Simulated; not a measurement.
Space group P-6m2 (No. 187). a = 2.760 Å, b = 2.760 Å, c = 4.407 Å, α = 90.00°, β = 90.00°, γ = 120.00°
| atom | site | symmetry | x | y | z |
| --- | --- | --- | --- | --- | --- |
| Mo | 1b | -6m2 | 0.0000 | 0.0000 | 0.5000 |
| Rh | 1c | -6m2 | 0.3333 | 0.6667 | 0.0000 |

Equation of state of this MoRh structure (not necessarily the ground state), with shape and atoms relaxed at each volume where symmetry leaves them free. It has no gap at any of these volumes. All numbers below come from DFT r2SCAN, scalar-relativistic, plane waves, PAW.

Cutoff 500 eV; k points 18×18×10 on the computed 2-atom cell (Γ-centred); Gaussian smearing, width 0.10 eV; no spin polarisation.

| V (Å³/atom) | E − E(largest V) (meV/atom) | P (GPa) |
| --- | --- | --- |
| 13.660 | 9.90 | 19.94 |
| 14.096 | -29.14 | 9.13 |
| 14.532 | -41.12 | 0.00 |
| 14.968 | -30.22 | -7.72 |
| 15.404 | 0.00 | -14.24 |

Question: Fit a third-order Birch–Murnaghan equation to E(V).

Answer: V0 = 14.53 Å³/atom, B0 = 280 GPa, B0' = 4.6.

Cost: 5 runs of about 3.8 core-minutes in all, on Intel Xeon 6975P-C (Granite Rapids) (shared hosts).